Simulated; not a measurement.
**MgO (Fm-3m), a sublattice moved along a line**

Theory: DFT PBE, scalar-relativistic, plane waves, PAW. The runs took a 420 eV cutoff, a Γ-centred 10×10×10 mesh and Gaussian smearing (0.05 eV). No spin polarisation. Energies are free energies at this smearing, counted from the undisturbed cell; pressure is positive in compression.

The undisturbed cell (relaxed at this level):

```yaml
crystal:
  lattice:
    - [0.00000, 2.12692, 2.12692]
    - [2.12692, 0.00000, 2.12692]
    - [2.12692, 2.12692, 0.00000]
  atoms:
    - { symbol: Mg, position: [0.00000, 0.00000, 0.00000] }
    - { symbol: O, position: [0.50000, 0.50000, 0.50000] }
```

Every Mg atom is moved by x along the Cartesian unit vector (0.000, 1.000, 0.000); the cell and all other atoms stay fixed.

```csv
x (Å),ΔE (meV/cell)
-0.2000,108.9
-0.1000,24.5
0.0000,0.0
0.0250,1.5
0.0500,6.0
0.0750,13.6
0.1250,39.0
0.1500,57.6
0.1750,80.7
```

(1) Predict the pressure (GPa) at each point.

## Answers

(1)
```csv
x (Å),pressure (GPa)
-0.2000,3.7
-0.1000,0.9
0.0000,0.0
0.0250,0.1
0.0500,0.2
0.0750,0.5
0.1250,1.4
0.1500,2.0
0.1750,2.8
```

Cost: 9 runs of about 0.53 core-minutes in all, on Arm Neoverse N1 (shared hosts).